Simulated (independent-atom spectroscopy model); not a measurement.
# Electron backscattering and penetration of Sb₂Te₄Pb

Material: Sb₂Te₄Pb, density 6.654 g/cm³ (from a DFT-relaxed cell). Monte Carlo simulation with 6000 electron tracks, free-atom Dirac elastic cross sections and the Joy-Luo stopping power; no straggling, secondaries or channelling.

Beam tilt 0° from the normal.

```csv
beam (keV),backscatter coefficient,mean exit energy / beam energy,depth holding 99 % of tracks (nm),median deposition depth (nm),radius holding 90 % of exits (nm)
3,0.41,0.73,90,25,40
20,0.42,0.74,1500,440,790
30,0.44,0.76,2800,810,1500
```

Run: 2.0 s of CPU time on 1 thread of Intel(R) Xeon(R) Processor @ 2.60GHz (shared host), peak memory 0.87 GiB.
